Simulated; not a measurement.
# Calculated with an electronic-structure code: LiC, settings compared

input.yaml:

```yaml
crystal:
  lattice:
    - [-1.80373132, 2.38614095, 2.68406284]
    - [1.80373132, -2.38614095, 2.68406284]
    - [1.80373132, 2.38614095, -2.68406284]
  atoms:
    - { symbol: C, position: [0.1269, 0.0, 0.1269] }
    - { symbol: C, position: [0.8731, 0.0, 0.8731] }
    - { symbol: Li, position: [0.736, 0.236, 0.5] }
    - { symbol: Li, position: [0.264, 0.764, 0.5] }
  symmetry: { tolerance: 0.0003 }
kpoints:
  mp_grid: { grid: [6, 6, 6], shift: [0, 0, 0] }
magnetization:
  spin_polarized: false
scf:
  occupations: { method: fermi_dirac }
hamiltonian:
  pseudopotentials: { kind: paw }
  xc: r2scan
basis:
  ecutwfc: 500
output:
  forces: true
  stress: true
  eigenvalues: true
```

Run with:

```bash
dft run input.yaml --threads 1 --pin off --max-ram 2560MiB --backend cpu --events-out ev --progress --plain --runs-dir out
```

Origin of the cell: a database entry, scaled a little.

The smearing width isn't typed, so it takes its default of 0.1 eV.

Output of this run (shortened):

```
Pseudopotentials: kind: paw
Pseudopotential: C, paw, valence charge 4, recommended cutoff 500 eV (meta_gga), C.paw
Pseudopotential: Li, paw, valence charge 3, recommended cutoff 500 eV (meta_gga), Li.paw
Functional definition: r2SCAN
  exchange = r2scan_x(k0 = k0, k1 = k1, a1 = a1)
  correlation = r2scan_c
Crystal: 4 atoms, lattice volume = 46.208 Å³
Basis set: ecut = 500 eV, 1171 PW (Γ), exchange–correlation on 120×120×120 points (64 copies of the dense FFT grid, shifted against one another)
Bands: 11, of which v1, the nominal top of the filled ones, is band 7 counted from 1 (6 counted from 0)
Symmetry: 8 space group operations
Space group: Immm (ITA 71), of the structure as read, at distance tolerance 1.1e-3 Å
[… 6 lines left out …]
Initial density: superposition of atomic densities (neutral atoms: chi_scale 0, normalization atom), corrected by the library's trained network
Functional: x = r2scan, c = r2scan; τ floored in thin density (d = 2e-4 eV/Å³)
SCF iter   1: F=—  HF=-913.825572 eV  Δρ=5.11e-3  dr2=4.03e-3  dr2_τ=3.97e-1
SCF iter   2: F=—  HF=-913.853912 eV  Δρ=2.92e-3  dr2=1.44e-3  dr2_τ=1.17e-4
SCF iter   3: F=—  HF=-913.851211 eV  Δρ=4.78e-4  dr2=1.35e-4  dr2_τ=1.69e-5
SCF iter   4: F=—  HF=-913.851181 eV  Δρ=1.95e-4  dr2=7.25e-6  dr2_τ=9.21e-7
SCF iter   5: F=—  HF=-913.851184 eV  Δρ=8.06e-5  dr2=1.24e-6  dr2_τ=7.41e-8
SCF iter   6: F=—  HF=-913.851184 eV  Δρ=2.67e-5  dr2=1.76e-7  dr2_τ=9.18e-9
SCF iter   7: F=-913.851184 eV  HF=-913.851184 eV  Δρ=1.14e-5  dr2=3.05e-8  dr2_τ=8.57e-10
SCF 1 converged in 7 iterations: F = -913.851184 eV  dr2 = 3.05e-8
SCF converged after 7 iterations
Free energy (F): -913.851184 eV
Harris-Foulkes:  -913.851184 eV  (|F-HF|=9.06e-9)
Internal energy: -913.851184 eV  (E = F + TS)
E sigma→0 (E₀):  -913.851184 eV
Fermi energy:    2.922070 eV
--- Per-component energies (eV) ---
  E_band       = -205.776569
  E_kinetic    = 220.743421
  E_local      = -538.644320  (includes V_loc(G=0)·N_el)
  E_nonlocal   = -9.965985
  E_hartree    = 158.905421
  E_xc         = -115.122272
  E_vxc        = -160.057793  (∫ρ·V_xc dr)
  E_paw        = -245.092939  (= ΣΔE_a)
  E_vpaw       = -44.832927  (= ΣTr[D̂ρ^β])
  E_aug_tail   = -0.000191  (compensation charges beyond the density's cutoff)
  E_vtau       = 9.171145  (kinetic-family band-sum trace: ∫τ·v_τ [+ j·A + Jᵃ·Aᵃ] dr)
  E_ewald      = -384.624771
  E_core_change = -0.049547  (= ΣΔE_core)
  E_smearing   = -0.000000  (= −TS)
  Σ components = -913.851184   (vs F -913.851184, Δ=0.00e0)
--- Forces (eV/Å), atoms counted from 1 ---
  atom   1  C      0.000000     3.404144     0.000000
  atom   2  C      0.000000    -3.404144     0.000000
  atom   3  Li     0.000000     0.000000     0.067146
  atom   4  Li     0.000000     0.000000    -0.067146
  max |Σ_I F_I| component: 4.44e-16 eV/Å
--- Stress (GPa, compression-positive) ---
       -0.185428       0.000000       0.000000
        0.000000      15.051852       0.000000
        0.000000       0.000000      -0.180511
  P = ⅓ Tr σ = 4.8953 GPa (48.953 kbar)
```

The same input was run again with these changes:

1. `kpoints.mp_grid.grid` [6, 6, 6] → [2, 2, 2]
2. `hamiltonian.xc` r2scan → pbe; `scf.occupations.method` fermi_dirac → cold; `scf.occupations.width` default → 0.001
3. `scf.convergence.dr2_threshold` default → 1.0e-09; `hamiltonian.xc` r2scan → lda
4. `kpoints.mp_grid.shift` [0, 0, 0] → [0.5, 0.5, 0.5]; `scf.occupations.width` default → 0.2

```json
{"run": "base", "end": "converged", "SCF iterations": "7", "P (GPa)": "4.90", "max force component (eV/Å)": "3.404", "moment (μB)": "–", "ΔE(σ→0) (meV/atom)": "0"}
{"run": "1", "end": "converged", "SCF iterations": "6", "P (GPa)": "5.62", "max force component (eV/Å)": "2.801", "moment (μB)": "–", "ΔE(σ→0) (meV/atom)": "41.31"}
{"run": "2", "end": "converged", "SCF iterations": "5", "P (GPa)": "6.04", "max force component (eV/Å)": "4.043", "moment (μB)": "–", "ΔE(σ→0) (meV/atom)": "–"}
{"run": "3", "end": "converged", "SCF iterations": "7", "P (GPa)": "1.81", "max force component (eV/Å)": "3.526", "moment (μB)": "–", "ΔE(σ→0) (meV/atom)": "–"}
{"run": "4", "end": "converged", "SCF iterations": "7", "P (GPa)": "4.89", "max force component (eV/Å)": "3.404", "moment (μB)": "–", "ΔE(σ→0) (meV/atom)": "0.00"}
```

Energies are compared only where functional, datasets, charge and starting cell are the same.

Not properties of the system: run 1 (too coarse or loose: `kpoints.mp_grid.grid` = [2, 2, 2]).

Caveats of the base run: the database entry stands far from equilibrium and may be faulty.

Run 4: wide smearing.

The base run took 4.7 s on 1 thread of Arm Neoverse V1, with other jobs on the host, peak memory 0.42 GiB, from the program's own first density.
